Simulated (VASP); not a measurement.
# RbCl (Pm-3m) in VASP: reference runs

How does RbCl come out in PBE? The cell is run as given and disturbed.

All numbers are computed with VASP 6.6.1; they aren't measurements. Logs are shortened: lines on timing, memory, paths and dates and some standing lists are left out, and cuts for length are marked.

### 1 Starting point

The structure is cubic, space group Pm-3m (No. 221). Conventional cell: a = 3.936 Å, b = 3.936 Å, c = 3.936 Å, α = 90.00°, β = 90.00°, γ = 90.00°. Rb (site symmetry m-3m) is surrounded by 8 Cl at 3.41 Å. Around Cl (site symmetry m-3m) lie 8 Rb at 3.41 Å.

Measurements of this composition are mostly on another form, of space group No. 225.

### 2 Single point, PBE

Input file INCAR:

```
SYSTEM = RbCl
  PREC = Accurate
  ENCUT = 520
  EDIFF = 1E-7
  ISMEAR = -1
  SIGMA = 0.05
  LREAL = .FALSE.
  LASPH = .TRUE.
  NELM = 80
  ALGO = Normal
  ISIF = 2
  LWAVE = .FALSE.
  LCHARG = .FALSE.
  GGA = PE
  NBANDS = 15
```

Input file KPOINTS:

```
regular mesh
0
G
  7 7 7
  0 0 0
```

Input file POSCAR:

```
RbCl
1.0
    3.9359705100      0.0000000000      0.0000000000
    0.0000000000      3.9359705100      0.0000000000
    0.0000000000      0.0000000000      3.9359705100
Rb Cl
1 1
Direct
    0.0000000000      0.0000000000      0.0000000000
    0.5000000000      0.5000000000      0.5000000000
```

Potentials or basis: VASP PAW PBE potentials, release 64 (Rb_sv, Cl).

Launch:

```bash
> cat potpaw_PBE.64/Rb_sv/POTCAR potpaw_PBE.64/Cl/POTCAR > POTCAR
> mpirun -np 1 vasp_std > vasp.out
```

OUTCAR:

```text
SYSTEM = RbCl
   PREC = Accurate
   ENCUT = 520
   EDIFF = 1E-7
   ISMEAR = -1
   LREAL = .FALSE.
   LASPH = .TRUE.
   NELM = 80
   ISIF = 2
   GGA = PE

 ion  position               nearest neighbor table
   1  0.000  0.000  0.000-   2 3.41   2 3.41   2 3.41   2 3.41   2 3.41   2 3.41   2 3.41   2 3.41

   2  0.500  0.500  0.500-   1 3.41   1 3.41   1 3.41   1 3.41   1 3.41   1 3.41   1 3.41   1 3.41

  LATTYP: Found a simple cubic cell.
 ALAT       =     3.9359705100

  Lattice vectors:

 A1 = (   3.9359705100,   0.0000000000,   0.0000000000)
 A2 = (   0.0000000000,   3.9359705100,   0.0000000000)
 A3 = (   0.0000000000,   0.0000000000,   3.9359705100)

Analysis of symmetry for initial positions (statically):
=====================================================================
 Subroutine PRICEL returns:
 Original cell was already a primitive cell.

 Routine SETGRP: Setting up the symmetry group for a
 simple cubic supercell.

 Subroutine GETGRP returns: Found 48 space group operations
 (whereof 48 operations were pure point group operations)
 out of a pool of 48 trial point group operations.

The static configuration has the point symmetry O_h .

Analysis of symmetry for dynamics (positions and initial velocities):
=====================================================================
 Subroutine PRICEL returns:
 Original cell was already a primitive cell.

 Routine SETGRP: Setting up the symmetry group for a
 simple cubic supercell.

 Subroutine GETGRP returns: Found 48 space group operations
 (whereof 48 operations were pure point group operations)
 out of a pool of 48 trial point group operations.

The dynamic configuration has the point symmetry O_h .

 Subroutine INISYM returns: Found 48 space group operations
 (whereof 48 operations are pure point group operations),
 and found     1 'primitive' translations

----------------------------------------------------------------------------------------

                                     Primitive cell

  volume of cell :      60.9755

  direct lattice vectors                    reciprocal lattice vectors
     3.935970510  0.000000000  0.000000000     0.254066944  0.000000000  0.000000000
     0.000000000  3.935970510  0.000000000     0.000000000  0.254066944  0.000000000
     0.000000000  0.000000000  3.935970510     0.000000000  0.000000000  0.254066944

  length of vectors
     3.935970510  3.935970510  3.935970510     0.254066944  0.254066944  0.254066944

  position of ions in fractional coordinates (direct lattice)
     0.000000000  0.000000000  0.000000000
     0.500000000  0.500000000  0.500000000

  ion indices of the primitive-cell ions
   primitive index   ion index
                 1           1
                 2           2

----------------------------------------------------------------------------------------

 KPOINTS: regular mesh

Automatic generation of k-mesh.
 Grid dimensions read from file:
 generate k-points for:    7    7    7

 Generating k-lattice:

  Cartesian coordinates                     Fractional coordinates (reciprocal lattice)
     0.036295278  0.000000000  0.000000000     0.142857143  0.000000000  0.000000000
     0.000000000  0.036295278  0.000000000     0.000000000  0.142857143  0.000000000
     0.000000000  0.000000000  0.036295278     0.000000000  0.000000000  0.142857143

  Length of vectors
     0.036295278  0.036295278  0.036295278

  Shift w.r.t. Gamma in fractional coordinates (k-lattice)
     0.000000000  0.000000000  0.000000000

 Subroutine IBZKPT returns following result:
 ===========================================

 Found     20 irreducible k-points:

 Following reciprocal coordinates:
            Coordinates               Weight
  0.000000  0.000000  0.000000      1.000000
  0.142857  0.000000  0.000000      6.000000
  0.285714  0.000000  0.000000      6.000000
  0.428571  0.000000  0.000000      6.000000
  0.142857  0.142857  0.000000     12.000000
  0.285714  0.142857  0.000000     24.000000
[... 12 lines left out ...]
  0.428571  0.428571  0.285714     24.000000
  0.428571  0.428571  0.428571      8.000000
   k-points           NKPTS =     20   k-points in BZ     NKDIM =     20   number of bands    NBANDS=     15
   number of dos      NEDOS =    301   number of ions     NIONS =      2
   total plane-waves  NPLWV =  27000
   dimension x,y,z NGX =    30 NGY =   30 NGZ =   30
   dimension x,y,z NGXF=    60 NGYF=   60 NGZF=   60
   ions per type =               1   1
   NGX,Y,Z   is equivalent  to a cutoff of  12.67, 12.67, 12.67 a.u.
   NGXF,Y,Z  is equivalent  to a cutoff of  25.34, 25.34, 25.34 a.u.
 SYSTEM =  RbCl
   PREC   = accura    normal or accurate (medium, high low for compatibility)
   ISTART =      0    job   : 0-new  1-cont  2-samecut
   ICHARG =      2    charge: 1-file 2-atom 10-const
   ISPIN  =      1    spin polarized calculation?
   LNONCOLLINEAR =      F non collinear calculations
   LSORBIT =      F    spin-orbit coupling
   LASPH  =      T    aspherical Exc in radial PAW
   ENCUT  =  520.0 eV  38.22 Ry    6.18 a.u.   7.32  7.32  7.32*2*pi/ulx,y,z
   NELM   =     80;   NELMIN=  2; NELMDL= -5     # of ELM steps
   EDIFF  = 0.1E-06   stopping-criterion for ELM
   LREAL  =      F    real-space projection
   EDIFFG = 0.1E-05   stopping-criterion for IOM
   NSW    =      0    number of steps for IOM
   IBRION =     -1    ionic relax: 0-MD 1-quasi-New 2-CG
   NFREE  =      0    steps in history (QN), initial steepest desc. (CG)
   ISIF   =      2    stress and relaxation
   ISYM   =      2    0-nonsym 1-usesym 2-fastsym
   POTIM  = 0.5000    time-step for ionic-motion
   TEBEG  =    0.0;   TEEND  =   0.0 temperature during run
   PSTRESS=    0.0 pullay stress
   NELECT =      16.0000    total number of electrons
   NUPDOWN=      -1.0000    fix difference up-down
   EMIN   =  10.00;   EMAX   =-10.00  energy-range for DOS
   EFERMI =   0.00;   METHOD = LEGACY
   ISMEAR =    -1;   SIGMA  =   0.05  broadening in eV -4-tet -1-fermi 0-gaus
   EFERMI_NEDOS =   21; number of points for ismear=-14 and -15
   IALGO  =     38    algorithm
   IMIX   =      4    mixing-type and parameters
     AMIX     =   0.40;   BMIX     =  1.00
     AMIX_MAG =   1.60;   BMIX_MAG =  1.00
  volume/ion in A,a.u.               =      30.49       205.74
  Fermi-wavevector in a.u.,A,eV,Ry     =   1.048085  1.980593 14.945745  1.098481
  Thomas-Fermi vector in A             =   2.182992
   LORBIT       =      0    0 simple, 1 ext, 2 COOP (PROOUT), +10 PAW based schemes
   GGA     = PE    functional components
   LHFCALC =     F    Hartree Fock is set to
   AEXX    =    0.0000 exact exchange contribution
   IVDW    =     0    specifies the selected vdW correction
   LEPSILON=     F    determine dielectric tensor
   LRPA    =     F    only Hartree local field effects (RPA)
 non-spin polarized calculation
  energy-cutoff  :      520.00
  volume of cell :       60.98
 maximum number of plane-waves:      1659
 NGX is ok and might be reduce to    30
   NGX = 15   NGY = 15   NGZ = 15

 number of electron      15.9999996 magnetization

 Free energy of the ion-electron system (eV)
  ---------------------------------------------------
  ext. energy  EPLUGINS =         0.00000000
  ---------------------------------------------------
  free energy    TOTEN  =        -6.54388527 eV

  energy without entropy =       -6.54388527  energy(sigma->0) =       -6.54388527

 E-fermi :   0.3955     XC(G=0):  -8.1583

 val. band max:       -0.7651693126   @ k =   0.4286   0.4286   0.0000
 cond. band min:       4.2238815442   @ k =   0.0000   0.0000   0.0000
 fundamental gap:      4.9890508568
 Fermi energy:         0.3954603260

 k-point     1 :       0.0000    0.0000    0.0000
  band No.  band energies     occupation
      1     -25.2955      2.00000
      2     -13.1361      2.00000
      3      -9.2123      2.00000
      4      -9.2123      2.00000
      5      -9.2123      2.00000
      6      -0.8379      2.00000
      7      -0.8379      2.00000
      8      -0.8379      2.00000
      9       4.2239      0.00000
     10       5.4990      0.00000
     11       5.4990      0.00000
     12      10.2415      0.00000
     13      10.2415      0.00000
     14      10.2415      0.00000
     15      13.1950      0.00000

 k-point     2 :       0.1429    0.0000    0.0000
  band No.  band energies     occupation
      1     -25.2888      2.00000
      2     -13.1395      2.00000
      3      -9.2581      2.00000
      4      -9.1994      2.00000
      5      -9.1994      2.00000
      6      -1.1701      2.00000
      7      -0.8577      2.00000
      8      -0.8577      2.00000
      9       4.7133      0.00000
     10       5.6625      0.00000
     11       5.9470      0.00000
     12      10.1113      0.00000
     13      10.1113      0.00000
     14      10.3700      0.00000
     15      12.1698      0.00000

 k-point     3 :       0.2857    0.0000    0.0000
  band No.  band energies     occupation
      1     -25.2737      2.00000
      2     -13.1496      2.00000
      3      -9.3507      2.00000
      4      -9.1701      2.00000
      5      -9.1701      2.00000
      6      -1.7875      2.00000
      7      -0.9036      2.00000
      8      -0.9036      2.00000
      9       5.8447      0.00000
     10       6.1250      0.00000
     11       6.9748      0.00000
     12       9.9365      0.00000
     13       9.9365      0.00000
     14      10.5500      0.00000
     15      10.7133      0.00000
[... 271 lines left out ...]
 k-point    19 :       0.4286    0.4286    0.2857
  band No.  band energies     occupation
      1     -25.2117      2.00000
      2     -12.8899      2.00000
      3      -9.5641      2.00000
      4      -9.5573      2.00000
      5      -9.3785      2.00000
      6      -1.7860      2.00000
      7      -1.7743      2.00000
      8      -1.5058      2.00000
      9       7.2052      0.00000
     10       7.7579      0.00000
     11       8.2821      0.00000
     12       8.5035      0.00000
     13       9.6710      0.00000
     14       9.8001      0.00000
     15      12.7832      0.00000

 k-point    20 :       0.4286    0.4286    0.4286
  band No.  band energies     occupation
      1     -25.2011      2.00000
      2     -12.8463      2.00000
      3      -9.5314      2.00000
      4      -9.5222      2.00000
      5      -9.5222      2.00000
      6      -1.8984      2.00000
      7      -1.8984      2.00000
      8      -1.8321      2.00000
      9       8.1109      0.00000
     10       8.5992      0.00000
     11       8.5992      0.00000
     12       9.1562      0.00000
     13       9.1848      0.00000
     14       9.1848      0.00000
     15      12.7839      0.00000

------------------------ aborting loop because EDIFF is reached ----------------------------------------

  FORCE on cell =-STRESS in cart. coord.  units (eV):
  Direction    XX          YY          ZZ          XY          YZ          ZX
  --------------------------------------------------------------------------------------
  -------------------------------------------------------------------------------------
  Total        0.3587399      0.3587399      0.3587399      0.0000000      0.0000000     -0.0000000
  in kB        9.4261591      9.4261591      9.4261591      0.0000000      0.0000000     -0.0000000
  external PRESSURE =       9.4261591 kB  Pullay stress =       0.0000000 kB

 VOLUME and BASIS-vectors are now :
 -----------------------------------------------------------------------------
  energy-cutoff  :      520.00
  volume of cell :       60.98
      direct lattice vectors                 reciprocal lattice vectors
     3.935970510  0.000000000  0.000000000     0.254066944  0.000000000  0.000000000
     0.000000000  3.935970510  0.000000000     0.000000000  0.254066944  0.000000000
     0.000000000  0.000000000  3.935970510     0.000000000  0.000000000  0.254066944

 POSITION                                       TOTAL-FORCE (eV/Angst)
 -----------------------------------------------------------------------------------
      0.00000      0.00000      0.00000         0.000000      0.000000      0.000000
      1.96799      1.96799      1.96799         0.000000      0.000000      0.000000
 -----------------------------------------------------------------------------------
    total drift:                                0.000000      0.000000     -0.000000

  FREE ENERGIE OF THE ION-ELECTRON SYSTEM (eV)
  ---------------------------------------------------
  free  energy   TOTEN  =        -6.5438852699 eV

  energy  without entropy=       -6.5438852699  energy(sigma->0) =       -6.54388527
```

Wall time 8.1 s (1 thread of Intel Xeon Platinum 8559C (Emerald Rapids), shared host); peak memory 0.17 GiB.

Results:

- Free energy: -6.5439 eV
- Pressure: 0.9 GPa
- Band gap on the k mesh: 4.99 eV, indirect (least direct gap 5.06 eV)

Levels at points of the mesh, in eV from the valence-band top:
```
           k point  band 5  band 6  band 7  band 8  band 9  band 10  band 11  band 12
(0.00, 0.00, 0.00)   -8.45   -0.07   -0.07   -0.07    4.99     6.26     6.26    11.01
```

Caveat: an odd mesh through Γ misses points on the zone boundary, where band edges often lie. A hybrid or GW would open this gap; PBE tends to underestimate it.

### 3 Single point, PBE (atoms moved at random, drawn with an rms of 0.05 Å)

Input file INCAR:

```
PREC = Accurate
ENCUT = 520
EDIFF = 1E-7
ISMEAR = -1
SIGMA = 0.05
LREAL = F
LASPH = T
NELM = 80
ALGO = Normal
ISIF = 2
LWAVE = F
LCHARG = F
GGA = PE
NBANDS = 15
```

Input file KPOINTS:

```
regular mesh
0
Gamma
  7 7 7
```

Input file POSCAR:

```
RbCl
1.0
    3.9359705100      0.0000000000      0.0000000000
    0.0000000000      3.9359705100      0.0000000000
    0.0000000000      0.0000000000      3.9359705100
Rb Cl
1 1
Direct
    0.0069140000      0.0100370000     -0.0059130000
    0.5076810000      0.5146940000      0.5112470000
```

Potentials or basis: VASP PAW PBE potentials, release 64 (Rb_sv, Cl).

Launch:

```bash
> cat potpaw_PBE.64/Rb_sv/POTCAR potpaw_PBE.64/Cl/POTCAR > POTCAR
> mpirun -np 1 vasp_std > vasp.out
```

Wall time 60 s (1 thread of Intel Xeon Platinum 8559C (Emerald Rapids), shared host); peak memory 0.27 GiB.

The run converged. Its results:

- Free energy: -6.5417 eV
- Pressure: 1.0 GPa
- Largest force: 0.063 eV/Å
- Band gap on the k mesh: 4.99 eV, indirect (least direct gap 5.06 eV)

Forces on the atoms (eV/Å):
```
Rb   0.003  0.017  0.061
Cl  -0.003 -0.017 -0.061
```

Levels at points of the mesh, in eV from the valence-band top:
| k point | band 6 | band 7 | band 8 | band 9 | band 10 | band 11 |
| --- | --- | --- | --- | --- | --- | --- |
| (0.00, 0.00, 0.00) | -0.07 | -0.07 | -0.07 | 4.99 | 6.26 | 6.28 |

Caveat: an odd mesh through Γ misses points on the zone boundary, where band edges often lie.
